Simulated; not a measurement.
The system is EuMg2Bi2.

```
Bi Eu Mg
1.0
     4.77160    0.00000    0.00000
    -2.38580    4.13233    0.00000
     0.00000    0.00000    7.83650
Bi Eu Mg
2 1 2
Cartesian
  0.0000 2.7549 5.8780
  2.3858 1.3774 1.9585
  0.0000 0.0000 0.0000
  0.0000 2.7549 2.9183
  2.3858 1.3774 4.9182
```

Base run:

| Property | Result |
| --- | --- |
| Program | unnamed code |
| Functional | r2SCAN |
| Potentials or basis | built-in PAW |
| Cutoff | 500 eV (not typed: the program's choice for these potentials) |
| k mesh | 5 × 5 × 3 |
| Occupations | fermi-dirac, width 0.05 eV |
| Spin | collinear spin, ferromagnetic start |
| Starting moments | [0.0, 0.0, 7.0, 0.0, 0.0] μB |

Its results: band gap on the k mesh 0.25 eV, indirect (least direct gap 0.33 eV); pressure 0.6 GPa; net moment 7.00 μB per cell; site moments Bi -0.02; Eu +6.95; Mg -0.01 μB; largest force 0.030 eV/Å.

Q: The run is repeated on the same cell with these changes: hubbard terms from none to Eu f U = 8 eV; hubbard projectors from none to ortho-atomic (the default). What comes out?

A: Band gap on the k mesh 0.88 eV, indirect (least direct gap 0.97 eV); pressure 0.9 GPa; net moment 7.00 μB per cell; site moments Bi -0.02; Eu +6.99; Mg -0.01 μB; largest force 0.034 eV/Å.

The U term pushes filled and empty states of the shell apart.

Caveats: the magnetic or orbital state may not be the lowest; odd divisions of the mesh miss points on the zone boundary, where band edges often lie, so the gap on the mesh can be too wide; spin-orbit coupling is left out, which as a rule narrows the gap of such compounds by several tenths of an eV; the PAW data sets come from PBE, with cores solved anew for the run's functional, which leaves a small shift of forces and pressure; without U or exact exchange the f levels are misplaced, which can close gaps and shift moments and volumes (some runs); the density of states is complete only up to the lowest level of the last band computed (some runs).

A k mesh can miss the band edges.

Cost: of two timed runs behind this (inputs of 5 atoms), the shorter took 23 s of wall time and the longer 34 s, on 2 threads of Arm Neoverse V2. Of these: r2SCAN single point, 23 s. Launch command: `dft run input.yaml --threads 2 --pin off --max-ram 5632MiB --backend cpu --events-out ev --progress --plain --runs-dir out`. The hosts were shared with other jobs. The program was a development build.
